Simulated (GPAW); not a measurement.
Write an ASE script for GPAW 26.7.0 that does the following.

```
Task                : relaxation of cell and atoms
Functional          : revPBE
Potentials or basis : the program's PAW data sets (release 1.2.1) made for this functional
Cutoff              : 600 eV
Basis               : pw
k mesh              : 8 × 8 × 8
Occupations         : improved-tetrahedron-method
Spin                : no spin polarisation
Maxiter             : 150
Optimizer           : LBFGS
Fmax                : 0.01 eV/Å
Max steps           : 100
Convergence         : density=1e-05 forces=0.0001
```

The structure of AgCl lies in POSCAR:

```
AgCl
1.0
    3.4339730000      0.0000000000      0.0000000000
    0.0000000000      3.4339730000      0.0000000000
    0.0000000000      0.0000000000      3.4339730000
Ag Cl
1 1
Direct
    0.0000000000      0.0000000000      0.0000000000
    0.5000000000      0.5000000000      0.5000000000
```

Measurements of this composition are mostly on another form, of space group No. 225.

These files were run (other wordings do the same):

run.py

```python
from ase.filters import FrechetCellFilter
from ase.io import read, write
from ase.optimize import LBFGS
from gpaw import GPAW, PW

atoms = read('POSCAR')

calc = GPAW(mode=PW(600),
            xc='revPBE',
            kpts={'size': (8, 8, 8), 'gamma': True},
            occupations={'name': 'improved-tetrahedron-method'},
            nbands=23,
            convergence={'density': 1e-05, 'forces': 0.0001},
            maxiter=150,
            txt='gpaw.txt')
atoms.calc = calc
opt = LBFGS(FrechetCellFilter(atoms), trajectory='relax.traj', logfile='-')
done = opt.run(fmax=0.01, steps=100)
calc.write('gs.gpw')
write('result.traj', atoms)
print('Converged:', done)
print('Cell:', atoms.cell.cellpar().round(4))
print('Volume:', round(atoms.get_volume(), 4))
print(atoms.get_scaled_positions().round(5))
```

Potentials or basis: the program's PAW data sets (release 1.2.1) made for this functional, pw.

Launch:

```sh
$ OMP_NUM_THREADS=1 python run.py
```

Results of the run:

- Relaxed volume: 21.35 Å³/atom
- Relaxed cell: a = 3.495 Å, b = 3.495 Å, c = 3.495 Å, α = 90.00°, β = 90.00°, γ = 90.00°
- Space group after relaxing (to 0.05 Å): Pm-3m (No. 221)
- Energy gained by relaxing: 8.2 meV/atom
- Ionic steps: 4
- Pressure after relaxing: 0.0 GPa
- Band gap on the k mesh: 0.67 eV, indirect (least direct gap 2.01 eV)

Caveat: the real-space grid changes only in steps as the cell moves.

Wall time 58 s on 1 thread of Arm Neoverse V1 (shared host), peak memory 0.22 GiB.
